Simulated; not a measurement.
**Clamped-ion strain scan in Cu**

Theory: DFT PBE, scalar-relativistic, plane waves, PAW. Settings: plane waves to 420 eV, k-mesh 22×22×22 (Γ-centred), Gaussian smearing 0.15 eV. No spin polarisation. Energies are free energies at this smearing, counted from the undisturbed cell; pressure is positive in compression.

Reference structure (as given, not relaxed at this level; it stands at 1.8 GPa):

```yaml
crystal:
  lattice:
    - [0.00000, 1.80750, 1.80750]
    - [1.80750, 0.00000, 1.80750]
    - [1.80750, 1.80750, 0.00000]
  atoms:
    - { symbol: Cu, position: [0.00000, 0.00000, 0.00000] }
```

The cell is strained by ε times the Voigt pattern (1, 0, 0, 0, 0, 0) (xx, yy, zz, yz, xz, xy; engineering shear) with fractional coordinates fixed. The cell is metallic on the mesh throughout.

Task: Over the sampled range (-0.0400 to 0.0400), is the undisturbed cell the lowest point?

Result: No: the energy is lower at ε = 0.0100, -0.6 in ΔE (meV/atom).

Task: Which end lies higher in energy, -0.0400 or +0.0400?

Result: -0.0400: 17.2 against 5.2.

The scan:

```
      ε  ΔE (meV/atom)
-0.0400           17.2
-0.0300           10.6
-0.0200            5.5
-0.0100            2.0
 0.0000            0.0
 0.0100           -0.6
 0.0200            0.1
 0.0300            2.1
 0.0350            3.5
 0.0400            5.2
```

Cost: 10 of the runs behind this (PBE single point) took 4 to 11 s of wall time each (median 7.8 s), on one thread of Intel Xeon Platinum 8259CL (Skylake/Cascade Lake) or Intel Xeon Platinum 8488C (Sapphire Rapids). Launch command: `dft run input.yaml --threads 1 --pin off --max-ram 2560MiB --backend cpu --events-out ev --progress --plain --runs-dir out`. The hosts were shared with other jobs. The program was a development build.
